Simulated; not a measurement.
## In₂HgSe₄: reading a single point

```
Se Hg In
1.0
     0.00000    5.83785    0.00000
     5.83785    0.00000    0.00000
     2.91893    2.91893   -5.97560
Se Hg In
4 1 2
Cartesian
  4.4951 4.2616 -4.3383
  1.3427 4.2616 -1.6373
  7.1806 7.4141 -4.3383
  4.4951 1.5762 -1.6373
  0.0000 0.0000 0.0000
  2.9189 5.8379 -2.9878
  2.9189 2.9189 0.0000
```

Level: PBE, no spin polarisation; 420 eV; 5×5×5 Γ-centred mesh; fermi-dirac occupations (width 0.1 eV); the program, fixed geometry.

Task: Describe some of the short contacts.

Result: Se–In at 2.61 Å: least valence density 0.42 e/Å³ and ELF 0.40 there. Se–Hg at 2.64 Å: least valence density 0.42 e/Å³ and ELF 0.34 there. Both are smooth PAW fields, read partly inside the augmentation spheres.

Task: Give the Bader charges.

Result: Bader charges in e: In +1.01, Hg +0.33, Se -0.59. In the mean In gives up most and Se takes most.

Task: What is the formation energy?

Result: -0.45 eV an atom against the elements' usual phases (free molecules for gases, crystals otherwise, with no correction for O₂ or N₂), so it is bound against them; other compounds may still compete. Relaxing would lower it.

Task: Is the cell too large or too small?

Result: The pressure is 2.1 GPa (compression positive), so with the atoms held at these fractions the cell would first expand.

Task: Where is the largest force?

Result: The largest is on Se3 (and as large on other atoms): 0.41 eV/Å, components (-0.40, -0.07, 0.06). It makes 114° with the line to a nearest neighbour, In6 at 2.61 Å.

Task: What is the character of the valence top and the conduction bottom?

Result: Within 0.7 eV of the edges, the states project mainly on Se p (89 %) below the gap and on Se p (42 %), In s (28 %) and Hg s (14 %) above it.

Task: Is there a gap, and of what kind?

Result: The gap is 0.60 eV, direct at the points sampled.

Origin: a database entry at a rescaled volume. Caveats: no spin-orbit coupling, which can shift this gap by tenths of an eV.

The run behind this (7 atoms in its input) took 96 s of wall time on one thread (processor not recorded). The program was a development build.
